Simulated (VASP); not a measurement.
Crystal: ScF3.

```
CELL_PARAMETERS angstrom
4.01245 0.00000 0.00000
0.00000 4.01245 0.00000
0.00000 0.00000 4.01245
ATOMIC_POSITIONS crystal
Sc 0.00000 0.00000 0.00000
F 0.00000 0.00000 0.50000
F 0.00000 0.50000 0.00000
F 0.50000 0.00000 0.00000
```

```yaml
Program: VASP 6.6.1
Task: relaxation of cell and atoms
Functional: vdW-DF
Potentials_or_basis: VASP PAW PBE potentials, release 64 (Sc_sv, F)
Cutoff: 600 eV
k_mesh: 7 × 7 × 7
Occupations: fermi-dirac, width 0.05 eV
Spin: no spin polarisation
```

At the start: pressure 6.5 GPa; volume 16.15 Å³/atom.

Q: Where does the relaxation end?

A: Over 3 steps the energy falls by 21.4 meV/atom and the volume is 17.26 Å³/atom (+6.9 %); space group Pm-3m (No. 221, to 0.05 Å).

The path:
```
step  energy change (eV)  largest force (eV/Å)  pressure (GPa)  volume (Å³)
   1              0.0000                0.0000            6.54        64.60
   2             -0.0720                0.0000           -2.20        70.96
   3             -0.0855                0.0000            0.00        69.03
```

Final structure:
```yaml
crystal:
  lattice:
    - [4.10222, 0.00000, 0.00000]
    - [0.00000, 4.10222, 0.00000]
    - [0.00000, 0.00000, 4.10222]
  atoms:
    - { symbol: Sc, position: [0.00000, 0.00000, 0.00000] }
    - { symbol: F, position: [0.00000, 0.00000, 0.50000] }
    - { symbol: F, position: [0.00000, 0.50000, 0.00000] }
    - { symbol: F, position: [0.50000, 0.00000, 0.00000] }
```

Caveat: the PAW data sets were made with another functional, which shifts forces and pressure a little.

Timing: the vdW-DF cell relaxation behind this (4 atoms in its input) took 2.8 min of wall time on one MPI rank of Intel Xeon Platinum 8488C (Sapphire Rapids). Launch command: `mpirun -np 1 vasp_std > vasp.out`. The host was shared with other jobs, which can slow a run.
